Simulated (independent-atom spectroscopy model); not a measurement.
SrBiAu: microprobe k-ratios

Material: SrBiAu, density 9.492 g/cm³ (from a cell in the Crystallography Open Database). Simulated microprobe data: single-scattering Monte Carlo (8000 tracks, Dirac elastic cross sections, Joy-Luo stopping), k-ratios against notional pure-element standards, absorption on the way out, no fluorescence or Coster-Kronig feeding. H to Be give no line.

Input settings:

```yaml
task: "epma"
elements: ["Sr", "Bi", "Au"]
counts: [1, 1, 1]
density: 9.492   # g/cm^3
beam_energy: 10.0   # keV
take_off_angle: 52.5   # deg
```

Beam 10 keV at normal incidence, take-off angle 52.5°.

```
 line  mass share (%)  k-ratio  k / mass fraction  escaping fraction  mean depth (nm)
Sr Lα            17.7    0.192               1.08               0.85              100
Bi Mα            42.3    0.369               0.87               0.83               95
Au Mα            39.9    0.367               0.92               0.85               98
```

Run: 0.26 s of CPU time on 1 thread of Intel(R) Xeon(R) Processor @ 2.60GHz (shared host), peak memory 0.87 GiB. The time includes the standards where they had not yet been cached.
